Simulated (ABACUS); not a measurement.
Runs of ABACUS 3.10.1 on Ga2O3. The typed cell holds 10 atoms: a = 5.194 Å, b = 5.408 Å, c = 5.506 Å, α = 56.08°, β = 53.68°, γ = 54.68°. 

```tsv
cell	gap on the mesh (eV)	pressure (GPa)	largest force (eV/Å)
cell strained by +0.06 along c	(a)	3.8	1.27
as given	2.72	14.9	(c)
cell strained by -0.03 along c	3.09	(b)	0.94
cell strained by -0.06 along c	3.47	31.4	0.87
cell strained by +0.03 along c	2.34	8.8	1.18
```

Alike in all rows: task single point; level PBE; potentials or basis PseudoDojo NC SR 0.4.1 PBE standard, DZP LCAO (the cutoffs set its grid); no spin polarisation; k mesh 5 × 5 × 4; cutoff (eV) 1361; smearing fermi-dirac 0.05 eV.

Estimate the missing entries.

(a) 1.98; (b) 22.3; (c) 1.05.

Caveats: the atomic orbitals were generated for these runs and aren't a published set; an odd mesh through Γ misses points on the zone boundary, where band edges often lie; the basis of atomic orbitals isn't converged, which shifts pressures, moduli and gaps; forces of over 1 eV/Å show positions far from the minimum, so gaps and moduli don't describe the material at rest (some runs).

A k mesh can miss the band edges, and the runs leave out spin-orbit coupling on Ga.

Run times: 5 timed runs behind this (PBE single point; inputs of 10 atoms) took 33 to 40 s of wall time each (median 38 s), on 4 MPI ranks of Intel Xeon 6975P-C (Granite Rapids). The hosts were shared with other jobs, which can slow a run.
